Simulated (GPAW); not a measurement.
The system is AlAs.

```xyz
2
Lattice="0.0000 2.8304 2.8304 2.8304 0.0000 2.8304 2.8304 2.8304 0.0000" Properties=species:S:1:pos:R:3 pbc="T T T"
As    4.2456    4.2456    4.2456
Al    0.0000    0.0000    0.0000
```

* Program: GPAW 26.7.0
* Task: relaxation of cell and atoms
* Functional: BLYP
* Potentials or basis: PAW data sets generated in the run's folder for this functional
* Cutoff: 600 eV
* Basis: pw
* k mesh: 8 × 8 × 8
* Occupations: fermi-dirac, width 0.05 eV
* Spin: no spin polarisation

At the start: pressure 5.1 GPa; volume 22.67 Å³/atom.

Problem. Where does the relaxation end?

Solution. Over 4 steps the energy falls by 25.3 meV/atom and the volume is 24.36 Å³/atom (+7.4 %); space group F-43m (No. 216, to 0.05 Å).

Step by step:
| step | energy change (eV) | largest force (eV/Å) | pressure (GPa) | volume (Å³) |
| --- | --- | --- | --- | --- |
| 1 | 0.0000 | 0.0000 | 5.10 | 45.35 |
| 2 | -0.0198 | 0.0000 | 3.87 | 46.06 |
| 3 | -0.0505 | 0.0000 | 0.28 | 48.52 |
| 4 | -0.0507 | 0.0000 | 0.02 | 48.73 |

Final structure:
```
As Al
1.0
     0.00000    2.89898    2.89898
     2.89898    0.00000    2.89898
     2.89898    2.89898    0.00000
As Al
1 1
Cartesian
  4.3485 4.3485 4.3485
  0.0000 0.0000 0.0000
```

Caveat: the real-space grid changes only in steps as the cell moves.

Time and hardware: the BLYP cell relaxation behind this (2 atoms in its input) needed 29 s on one thread of Arm Neoverse V2. The host was shared with other jobs, which can slow a run.
